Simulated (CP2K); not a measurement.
Set up this calculation in CP2K 2026.2, as the native input.

```yaml
Task: band structure
Functional: PBE
Potentials_or_basis: GTH_POTENTIALS Mn GTH-PBE-q15; POTENTIAL_UZH O GTH-PBE-q6; TZVP-MOLOPT-SR-GTH, TZVP-MOLOPT-PBE-GTH basis
Density_cutoff: 8163 eV
k_mesh: 10 × 10 × 10
Occupations: fermi-dirac, width 0.1 eV
Spin: collinear spin, ferromagnetic start
Starting_moments: "[4.0, 0.0] μB"
SCF_solver: diagonalisation with k points
Quickstep_method: GPW
EPS_DEFAULT: 1.0E-9
EPS_SCF: 1.0E-6
MAX_SCF: 150
SCF_GUESS: ATOMIC
k_points_reduced_by_the_point_group: yes
Mesh_centred_on_Gamma: yes
CHOLESKY: OFF
EPS_EIGVAL: 1.0E-7
MIXING_METHOD: PULAY_MIXING
MIXING_ALPHA: 0.4
NBUFFER: 6
NGRIDS: 5
Basis_sets: Mn TZVP-MOLOPT-SR-GTH-q15, O TZVP-MOLOPT-PBE-GTH-q6
Potentials: Mn GTH-PBE-q15 of GTH_POTENTIALS, O GTH-PBE-q6 of POTENTIAL_UZH
MULTIPLICITY_of_the_start: 6
ADDED_MOS: "[13, 18]"
Points_a_segment_of_the_path_NPOINTS: 6
Bands_added_on_the_path: 6
REL_CUTOFF_Ry: 60 Ry
MIXING_BETA_1/bohr: 1.5 1/bohr
CUTOFF_of_the_grids: 600 Ry
```

Crystal: MnO.

```xyz
2
Lattice="3.1451 0.0000 0.0000 1.5725 2.7237 0.0000 1.5725 0.9079 2.5679" Properties=species:S:1:pos:R:3 pbc="T T T"
Mn    0.0000    0.0000    0.0000
O     3.1451    1.8158    1.2840
```

The cell is a database's computed one.

The input as run:

mno_bands.inp

```
&GLOBAL
  PROJECT mno_bands
  RUN_TYPE ENERGY_FORCE
  PRINT_LEVEL LOW
&END GLOBAL
&FORCE_EVAL
  METHOD QS
  STRESS_TENSOR ANALYTICAL
  &DFT
    BASIS_SET_FILE_NAME BASIS_MOLOPT_UCL
    BASIS_SET_FILE_NAME BASIS_MOLOPT_UZH
    POTENTIAL_FILE_NAME GTH_POTENTIALS
    UKS T
    MULTIPLICITY 6
    &MGRID
      CUTOFF 600
      REL_CUTOFF 60
      NGRIDS 5
    &END MGRID
    &QS
      METHOD GPW
      EPS_DEFAULT 1.0E-9
    &END QS
    &KPOINTS
      SCHEME MONKHORST-PACK 10 10 10
      GAMMA_CENTERED T
      SYMMETRY T
      SYMMETRY_BACKEND SPGLIB
    &END KPOINTS
    &SCF
      SCF_GUESS ATOMIC
      EPS_SCF 1.0E-6
      MAX_SCF 150
      ADDED_MOS 13 18
      CHOLESKY OFF
      EPS_EIGVAL 1.0E-7
      &DIAGONALIZATION ON
        ALGORITHM STANDARD
      &END DIAGONALIZATION
      &MIXING ON
        METHOD PULAY_MIXING
        ALPHA 0.4
        BETA 1.5
        NBUFFER 6
      &END MIXING
      &SMEAR ON
        METHOD FERMI_DIRAC
        ELECTRONIC_TEMPERATURE [K] 1160.452
      &END SMEAR
    &END SCF
    &XC
      &XC_FUNCTIONAL PBE
      &END XC_FUNCTIONAL
    &END XC
    &PRINT
      &KPOINTS ON
      &END KPOINTS
      &MULLIKEN ON
      &END MULLIKEN
      &MO ON
        ENERGIES T
        OCCUPATION_NUMBERS T
        &EACH
          QS_SCF 0
        &END EACH
        ADD_LAST NUMERIC
      &END MO
      &BAND_STRUCTURE
        FILE_NAME bands.bs
        ADDED_MOS 6
        &KPOINT_SET
          UNITS B_VECTOR
          NPOINTS 6
          SPECIAL_POINT GAMMA 0.00000000 0.00000000 0.00000000
          SPECIAL_POINT X 0.50000000 0.00000000 0.50000000
          SPECIAL_POINT W 0.50000000 0.25000000 0.75000000
          SPECIAL_POINT K 0.37500000 0.37500000 0.75000000
          SPECIAL_POINT GAMMA 0.00000000 0.00000000 0.00000000
          SPECIAL_POINT L 0.50000000 0.50000000 0.50000000
          SPECIAL_POINT U 0.62500000 0.25000000 0.62500000
          SPECIAL_POINT W 0.50000000 0.25000000 0.75000000
          SPECIAL_POINT L 0.50000000 0.50000000 0.50000000
          SPECIAL_POINT K 0.37500000 0.37500000 0.75000000
        &END KPOINT_SET
        &KPOINT_SET
          UNITS B_VECTOR
          NPOINTS 6
          SPECIAL_POINT U 0.62500000 0.25000000 0.62500000
          SPECIAL_POINT X 0.50000000 0.00000000 0.50000000
        &END KPOINT_SET
      &END BAND_STRUCTURE
    &END PRINT
  &END DFT
  &SUBSYS
    &CELL
      ABC 3.1450804348 3.1450804348 3.1450804347
      ALPHA_BETA_GAMMA 60.0000000000 59.9999999994 60.0000000002
      PERIODIC XYZ
    &END CELL
    &COORD
      Mn  0.0000000000 0.0000000000 0.0000000000
      O   3.1450804348 1.8158130356 1.2839737109
    &END COORD
    &KIND Mn
      BASIS_SET TZVP-MOLOPT-SR-GTH-q15
      POTENTIAL GTH-PBE-q15
      MAGNETIZATION 4.0
    &END KIND
    &KIND O
      BASIS_SET TZVP-MOLOPT-PBE-GTH-q6
      POTENTIAL GTH-PBE-q6
      POTENTIAL_FILE_NAME POTENTIAL_UZH
    &END KIND
    &PRINT
      &ATOMIC_COORDINATES ON
      &END ATOMIC_COORDINATES
      &CELL ON
      &END CELL
    &END PRINT
  &END SUBSYS
  &PRINT
    &FORCES ON
    &END FORCES
    &STRESS_TENSOR ON
    &END STRESS_TENSOR
  &END PRINT
&END FORCE_EVAL
```

Potentials or basis: GTH_POTENTIALS Mn GTH-PBE-q15; POTENTIAL_UZH O GTH-PBE-q6; TZVP-MOLOPT-SR-GTH, TZVP-MOLOPT-PBE-GTH basis.

The run is started by

```sh
$ OMP_NUM_THREADS=1 cp2k.psmp -i mno_bands.inp -o mno_bands.out
```

It gave:

- Pressure: 1.8 GPa
- Net moment: 4.85 μB per cell
- Absolute moment: 4.85 μB per cell
- Site moments: Mn +4.83; O +0.01 μB
- Mulliken charges: Mn +1.33; O -1.33 e

Caveat: Mulliken charges move with the basis; the basis of atomic orbitals isn't converged, which shifts pressures, moduli and gaps; a cell with one magnetic atom can't hold antiferromagnetic order, which such compounds often take.

Run time: 2.9 min on 1 thread of Arm Neoverse V2, with other jobs on the host, peak memory 0.34 GiB.
